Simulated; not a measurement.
A plane-wave DFT run (scalar-relativistic PAW potentials unless the input names others): input and command.

```yaml
crystal:
  lattice:
    - [3.911815528, 0.0, 0.0]
    - [0.0, 3.911815528, 0.0]
    - [0.0, 0.0, 3.911815528]
  atoms:
    - { symbol: Ba, position: [0.0, 0.0, 0.0] }
    - { symbol: Cd, position: [0.5, 0.5, 0.5] }
basis:
  ecutwfc: 420
kpoints:
  mp_grid: { grid: [12, 12, 12] }
hamiltonian:
  xc: pbesol
scf:
  occupations: { method: fermi_dirac, width: 0.3 }
  n_extra_bands: 0
  max_iter: 80
output:
  forces: true
  eigenvalues: true
  stress: true
```

```bash
dft run input.yaml --threads 1 --pin off --max-ram 1228MiB --backend cpu --events-out ev --progress --plain --runs-dir out
```

Task: What is wrong with this input?

Result: The program refuses it, because of too few bands (scf.n_extra_bands: not typed → 0). Also changed, but not at fault: scf.occupations: {"method": "gaussian", "width": 0.15} → {"method": "fermi_dirac", "width": 0.3}. With the sound run's settings it is accepted.

Abridged log:
```
Error: inconsistent input (scf.n_extra_bands, scf.occupations.method): n_bands = 15 leaves no empty band above the 15 bands per channel that the deck's 30 electrons occupy, and the occupations search for the Fermi level (a smearing at a finite width, or tetrahedra): a level found among occupied bands alone can fill a metal as an insulator; raise scf.n_extra_bands until at least 16 bands are solved (omitted, it auto-derives to 20) (see scf.n_extra_bands in the input reference)
```